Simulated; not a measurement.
**EuCuP: Cu vacancy**

All numbers are calculated (PBEsol, collinear spin, no spin-orbit coupling; PAW set soft_2, 420 eV, k-mesh 3×3×3), not measured.

The relaxed host crystal (no gap at this level of theory):

```
CELL_PARAMETERS angstrom
3.98641 0.00000 0.00000
-1.99320 3.45233 0.00000
0.00000 0.00000 8.04954
ATOMIC_POSITIONS crystal
Cu 0.66667 0.33333 0.25000
Cu 0.33333 0.66667 0.75000
Eu 0.00000 0.00000 0.00000
Eu 0.00000 0.00000 0.50000
P 0.66667 0.33333 0.75000
P 0.33333 0.66667 0.25000
```

Supercell of 24 atoms, rows of the matrix [[-2,-2,0],[2,0,0],[0,0,1]] times the cell vectors; Cu vacancy at (0.667, 0.333, 0.250) in fractions of the cell above. Atoms are relaxed at the host's cell, from a start shaken by 0.03 Å near the defect. The cell loses 1 of its 8 Cu, so this is a heavily defective crystal.

Distances from the empty Cu site (Å), by shell of the perfect crystal:

```
shell  perfect crystal  relaxed, charge 0
  3 P             2.30               2.32
 6 Eu             3.06               2.98
```

| charge | moment of the cell (μB) | gap of the cell on the mesh (eV) |
| --- | --- | --- |
| 0 | 55.13 | 0.00 |

At charge 0 the unpaired electrons sit on atoms with moments (μB): 8 Eu of 6.66.

Formation energy of the neutral defect: 0.58 eV, taking atoms from and to the elements' standard states (no corrections for gases), so it belongs to those chemical potentials alone.

Relaxed cell at charge 0:

```
EuCuP V_Cu charge 0
1.0
    -3.9864   -6.9047    0.0000
     7.9728    0.0000    0.0000
     0.0000    0.0000    8.0495
Cu Eu P
7 8 8
Direct
  0.3324 0.6664 0.2500
  0.8339 0.1679 0.2499
  0.8339 0.6664 0.2500
  0.1668 0.8337 0.7500
  0.1668 0.3336 0.7500
  0.6668 0.8336 0.7500
  0.6667 0.3336 0.7500
  0.4967 0.4934 0.0072
  0.4966 0.0038 0.0072
  0.0001 0.5003 0.0007
  0.0070 0.0037 0.0072
  0.4966 0.4934 0.4928
  0.4967 0.0037 0.4927
  0.0001 0.5002 0.4993
  0.0070 0.0037 0.4927
  0.3334 0.1670 0.7500
  0.3352 0.6679 0.7500
  0.8325 0.1651 0.7500
  0.8325 0.6679 0.7499
  0.1653 0.8306 0.2501
  0.1652 0.3351 0.2499
  0.6668 0.8336 0.2500
  0.6697 0.3351 0.2500
```

Caveats: 4f shell without a U, which puts 4f levels too near the Fermi level; open f or d shells may hold a state above the lowest; small supercell, so energies and levels can be off by tenths of an eV; one random start near the defect, so other minima are possible.

Wall time of the runs, where recorded: PBEsol cell relaxation (6 atoms), 34 s; PBEsol single point (24 atoms), 39 s; PBEsol relaxation (23 atoms), 14 min. They ran on 8 threads of Arm Neoverse V1. Launch command: `dft run input.yaml --threads 8 --pin off --max-ram 14336MiB --backend cpu --events-out ev --progress --plain --runs-dir out`. The times give a sense of scale, and aren't a controlled comparison. The machines were shared with other jobs. The program was a development build.
